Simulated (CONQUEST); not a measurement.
# PbO (Litharge): single point with PBE

PbO (Litharge):

```
CELL_PARAMETERS angstrom
3.99000 0.00000 0.00000
0.00000 3.99000 0.00000
0.00000 0.00000 5.01000
ATOMIC_POSITIONS crystal
Pb 0.00029 0.50251 0.23593
Pb 0.50782 0.98947 0.75257
O 0.50656 0.49476 0.00222
O 0.01242 0.99373 0.99176
```

The cell isn't the ideal one: atoms moved at random, drawn with an rms of 0.05 Å.

```yaml
Program: CONQUEST 1.3
Task: single point
Functional: PBE
Potentials_or_basis: PseudoDojo NC PBE, DZP, grid cutoff 300 Ha
k_mesh: 7 × 7 × 6
Occupations: fermi-dirac, width 0.05 eV
Spin: no spin polarisation
Solver: diagonalisation
SCF_tolerance: 1e-06
```

| Item | Value |
| --- | --- |
| Pressure | 5.3 GPa |
| Largest force | 0.436 eV/Å |
| Band gap on the k mesh | 1.34 eV, indirect (least direct gap 2.21 eV) |
| Mulliken charges | Pb +0.91, +0.90; O -0.90 e |

Forces in eV/Å, atoms in the order of the input:
```
Pb   0.183 -0.207  0.337
Pb   0.044  0.144 -0.095
O   -0.036 -0.093 -0.302
O   -0.195  0.140  0.059
```

Stress tensor (GPa, compression positive):
```
 7.00 -0.01  0.23
-0.01  5.23 -0.66
 0.23 -0.66  3.61
```

Levels at points of the mesh, in eV from the valence-band top:
```tsv
k point	band 16	band 17	band 18	band 19	band 20	band 21	band 22	band 23	band 24	band 25
(0.00, 0.00, 0.00)	-4.07	-1.62	-1.51	-1.41	0.00	2.40	5.47	5.51	5.75	6.71
(0.00, 0.00, 0.50)	-3.91	-1.66	-1.55	-1.44	-0.90	2.03	3.85	4.00	4.37	8.63
```

It took 90 s on 1 thread of Intel(R) Xeon(R) 6975P-C (Granite Rapids), with other jobs on the host, peak memory 1.6 GiB.

Caveat: Mulliken charges move with the basis; spin-orbit coupling is left out, which as a rule narrows the gap of such compounds by several tenths of an eV; an odd mesh through Γ misses points on the zone boundary, where band edges often lie; the basis of atomic orbitals isn't converged, which shifts pressures, moduli and gaps.
